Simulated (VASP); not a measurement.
**TbO2 in VASP: the effect of functional**

The system is TbO2.

```
Tb O
1.0
     0.00000    2.61000    2.61000
     2.61000    0.00000    2.61000
     2.61000    2.61000    0.00000
Tb O
1 2
Direct
  0.00000 0.00000 0.00000
  0.75000 0.75000 0.75000
  0.25000 0.25000 0.25000
```

Alike in all runs:

```yaml
Program: VASP 6.6.1
Task: band structure
Potentials_or_basis: VASP PAW PBE potentials, release 64 (Tb, O)
Cutoff: 520 eV
k_mesh: 7 × 7 × 7
Occupations: fermi-dirac, width 0.05 eV
Spin: collinear spin, ferromagnetic start
Starting_moments: "[6.0, 0.0, 0.0] μB"
```

Q: One run gave: gap on the mesh 0.33 eV; pressure 20.7 GPa. Which functional did it use?
A. RPBE
B. PW91
C. BLYP
D. LDA
E. PBEsol

A: C.

```csv
functional,gap on the mesh (eV),pressure (GPa)
LDA,0.24,0.6
PBEsol,0.32,5.2
RPBE,0.34,17.8
revPBE,0.34,16.9
BLYP,0.33,20.7
PW91,0.27,13.5
r2SCAN,0.76,6.4
SCAN,0.73,4.7
TPSS,0.44,9.4
```

Caveats: the magnetic or orbital state may not be the lowest; the PAW data sets were made with another functional, which shifts forces and pressure a little; spin-orbit coupling is left out, which moves the levels of the heavy elements; the mesh misses the band edges, which the band path finds closer together; without U or exact exchange the f levels are misplaced, which can shift volumes.

Runs at the PBE level aren't shown here.

Time and hardware: 9 timed runs behind this (inputs of 3 atoms) took 2.9 to 12 min of wall time each (median 4.2 min), on one MPI rank of Intel Xeon 6975P-C (Granite Rapids). For example: RPBE band structure, 2.9 min; LDA band structure, 3.6 min; BLYP band structure, 5 min; TPSS band structure, 12 min. The times give a sense of scale, and aren't a controlled comparison. The hosts were shared, so the times are rough.
